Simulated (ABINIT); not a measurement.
Crystal: IrPt.

```
Pt Ir
1.0
     1.39242    0.80392    4.49970
    -1.39242    0.80392    4.49970
     0.00000   -1.60783    4.49970
Pt Ir
1 1
Direct
  0.50000 0.50000 0.50000
  0.00000 0.00000 0.00000
```

The cell comes from a database or a generator and needn't be the stable form of this composition.

```yaml
Program: ABINIT 10.8.3 (patched build)
Task: relaxation of cell and atoms
Functional: PBEsol
Potentials_or_basis: JTH PAW PBE v2.0
Cutoff: 435 eV
k_mesh: 11 × 11 × 11
Occupations: fermi-dirac, width 0.05 eV
Spin: no spin polarisation
```

At the start: pressure -10.6 GPa; volume 15.11 Å³/atom.

Question: How do energy, volume and symmetry change on relaxing?

Answer: Over 5 steps the energy falls by 17.9 meV/atom and the volume is 14.60 Å³/atom (-3.4 %); space group R-3m (No. 166, to 0.05 Å).

The path:
| step | energy change (eV) | largest force (eV/Å) | pressure (GPa) | volume (Å³) |
| --- | --- | --- | --- | --- |
| 1 | 0.0000 | 0.0000 | -10.62 | 30.22 |
| 2 | -0.0354 | 0.0000 | -0.63 | 29.25 |
| 3 | -0.0357 | 0.0000 | 0.07 | 29.19 |
| 4 | -0.0358 | 0.0000 | 0.17 | 29.18 |
| 5 | -0.0359 | 0.0000 | 0.01 | 29.19 |

Final structure:
```
CELL_PARAMETERS angstrom
1.37375 0.79314 4.46576
-1.37375 0.79314 4.46576
0.00000 -1.58627 4.46576
ATOMIC_POSITIONS crystal
Pt 0.50000 0.50000 0.50000
Ir 0.00000 0.00000 0.00000
```

Caveat: the PAW data sets were made with another functional, which shifts forces and pressure a little.

Time and hardware: the PBEsol cell relaxation behind this (2 atoms in its input) took 14 min of wall time on one thread of Arm Neoverse V2. Launch command: `abinit run.abi > log 2>&1`. The host was shared with other jobs.
